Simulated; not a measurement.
**Structures of MoW: which is lowest?**

Plane-wave DFT with scalar-relativistic PAW potentials, cutoff 420 eV, Γ-centred meshes chosen by cell and gap, Gaussian smearing with energies taken to zero width. Every cell was relaxed (cell and atoms) in a run of its own, within the symmetry of its start. Functional: PBE.

Relaxed structures (starts from databases or built by putting these elements on another compound's sites):
A. Cmmm, 2 atoms in the computed cell, a = 3.173 Å, b = 4.488 Å, c = 4.486 Å; sites (symmetry × multiplicity) Mo mmm × 2, W mmm × 2; start: database
B. Pm-3m, 2 atoms in the computed cell, a = 3.172 Å; sites (symmetry × multiplicity) Mo m-3m × 1, W m-3m × 1; start: built
C. P2_13, 8 atoms in the computed cell, a = 5.088 Å; sites (symmetry × multiplicity) Mo .3. × 4, W .3. × 4; start: built

Problem. Rank them by energy. Could pressure change the order?

Solution.
```csv
structure,group,E − E(lowest) (meV/atom),V (Å³/atom),gap on mesh (eV)
B,Pm-3m,0.0,15.95,0.00
A,Cmmm,5.7,15.97,0.00
C,P2_13,379,16.47,0.00
```

B is lowest, 6 meV/atom under A. The two lowest differ in volume by under 3 %, too little for a first-order estimate of what pressure does to that pair (other pairs aren't weighed here); with rigid cells even 3 % in favour of the higher one would need about 2 GPa. Other structures may lie lower than all of these, and vibrations aren't counted.

Spin-orbit coupling is left out, which matters for the bands of heavy elements.

Cost: 3 timed runs behind this (PBE cell relaxation; inputs of 2 to 8 atoms) took 15 s to 1.8 min of wall time each, on one thread of Intel Xeon Platinum 8581C (Emerald Rapids), where recorded. Launch command of the longest: `dft run input.yaml --threads 1 --pin off --max-ram 1331MiB --backend cpu --events-out ev --progress --plain --runs-dir out`. Some hosts were shared, so the times are rough. The program was a development build.
